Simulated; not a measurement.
TiAu: convergence with k mesh

TiAu:

```
Au Ti
1.0
     2.98648    0.00000    0.00000
    -1.49324    2.58636    0.00000
     0.00000    0.00000    4.55402
Au Ti
1 1
Direct
  0.32064 0.65722 0.50385
  0.01452 0.01342 0.99395
```

The cell comes from a database or a generator and needn't be the stable form of this composition.

The cell isn't the ideal one: atoms moved at random, drawn with an rms of 0.05 Å.

| Item | Value |
| --- | --- |
| Program | unnamed code |
| Task | convergence study |
| Functional | PBE |
| Potentials or basis | built-in PAW |
| Cutoff | 420 eV (not typed: the program's choice for these potentials) |
| k mesh | 3 × 3 × 2 |
| Occupations | fermi-dirac, width 0.1 eV |
| Spin | no spin polarisation |

These are the settings of the first run; the series varies k mesh, with any setting tied to it.

Hardware: 2 threads of Intel(R) Xeon(R) Processor @ 2.70GHz, with other jobs on the host.

```tsv
k mesh	energy less the tightest run, at zero smearing (meV/atom)	pressure (GPa)	largest force (eV/Å)	SCF cycles	CPU time (s)	peak memory (GiB)
3 × 3 × 2	-115.60	-3.02	0.288	7	1.1	0.31
4 × 4 × 2	47.65	-0.69	0.305	7	1.5	0.32
5 × 5 × 3	-4.78	-0.98	0.315	7	2.5	0.34
6 × 6 × 4	0.00	-0.79	0.290	7	4.6	0.38
7 × 7 × 4	5.76	-0.58	0.294	7	5.9	0.39
9 × 9 × 5	1.07	-0.66	0.298	6	8.9	0.46
12 × 12 × 7	-0.21	-0.71	0.301	6	25	0.64
14 × 14 × 8	0.11	-0.70	0.299	6	44	0.82
17 × 17 × 10	0.00	-0.71	0.300	6	61	1.2
```

Against the tightest run, the energy stays within 1 meV/atom from 12 × 12 × 7 on; the pressure stays within 0.1 GPa from 9 × 9 × 5 on; the largest force stays within 0.005 eV/Å from 9 × 9 × 5 on. Meshes of other sizes hit other points, so gaps and Fermi surfaces needn't settle smoothly. The tightest run that finished is the yardstick and may itself not be fully converged.

The run has no spin-orbit coupling, so splittings on Au are missing.
